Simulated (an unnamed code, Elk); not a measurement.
## Where the states of AlP lie

```
Al P
1.0
     0.00000    2.72550    2.72550
     2.72550    0.00000    2.72550
     2.72550    2.72550    0.00000
Al P
1 1
Direct
  0.00000 0.00000 0.00000
  0.75000 0.75000 0.75000
```

The conventional cell has a = 5.451 Å, b = 5.451 Å, c = 5.451 Å, α = 90.00°, β = 90.00°, γ = 90.00°. Al (atom 1) has 4 P at 2.36 Å as nearest neighbours. Around P (atom 2) lie 4 Al at 2.36 Å.

The cell is COD entry 9008831, as deposited and not checked against the literature; nothing was relaxed. It is an old determination, and later ones may differ.

Method: Elk 11.2.3 with local patches, DFT, PBE, all-electron APW+lo, Dirac cores, scalar-relativistic bands.

Settings: a Γ-centred 10×10×10 k mesh, Fermi–Dirac smearing of 0.0816 eV, R·Kmax = 8 on the mean sphere radius, lmax = 10, no spin polarisation; local orbitals for empty d or f shells were added to the species files; the unnamed code's LAPW agrees with Elk's plain run of this crystal within 0.15 eV in the gap (where the two part, Elk's levels and gaps are left out).

States per eV and cell, averaged over 0.4 eV, from -11.8 to 6.9 eV, with energies (bin centres) from the valence-band top; empty bins are left out. The partial columns, the largest 3 alone, are parts inside the muffin-tin spheres by angular momentum, or the part between the spheres (interstitial), summed over atoms of an element.

```csv
E (eV),total,interstitial,P p,P s
-11.7,0.01,0.01,0.00,0.01
-11.3,0.16,0.07,0.00,0.07
-10.9,0.36,0.17,0.00,0.15
-10.6,0.55,0.24,0.00,0.25
-10.2,0.86,0.37,0.00,0.42
-9.8,1.37,0.56,0.01,0.71
-9.4,1.47,0.57,0.00,0.80
-9.0,0.40,0.15,0.00,0.23
-5.5,0.13,0.07,0.03,0.00
-5.2,1.35,0.74,0.28,0.03
-4.8,1.61,0.87,0.34,0.05
-4.4,0.65,0.35,0.14,0.04
-4.0,0.41,0.21,0.09,0.03
-3.6,0.37,0.20,0.09,0.03
-3.2,0.92,0.53,0.25,0.02
-2.9,1.15,0.65,0.33,0.02
-2.5,1.25,0.69,0.38,0.02
-2.1,1.66,0.89,0.54,0.02
-1.7,1.75,0.91,0.61,0.01
-1.3,1.70,0.85,0.63,0.01
-0.9,1.48,0.71,0.59,0.01
-0.5,0.85,0.39,0.36,0.00
-0.2,0.26,0.12,0.11,0.00
0.2,0.01,0.01,0.01,0.00
1.8,0.06,0.04,0.00,0.00
2.2,0.21,0.15,0.01,0.01
2.5,0.40,0.29,0.02,0.01
2.9,0.72,0.49,0.04,0.03
3.3,1.52,0.97,0.10,0.07
3.7,2.01,1.24,0.16,0.10
4.1,1.01,0.62,0.09,0.05
4.5,0.94,0.58,0.08,0.04
4.9,1.98,1.24,0.16,0.07
5.2,1.81,1.12,0.15,0.04
5.6,1.33,0.82,0.12,0.02
6.0,1.27,0.77,0.13,0.03
6.4,1.28,0.75,0.15,0.03
6.8,1.09,0.63,0.14,0.02
```

Which of the resolved shells contributes most in the top eV of the valence band?

P p, with 42 % of all states there; Al p follows with 8 %.

Wall times with 2 atoms in the input: unnamed code, 20 s on one thread (processor not recorded). Time covers all that its run computed. The unnamed code was a development build.
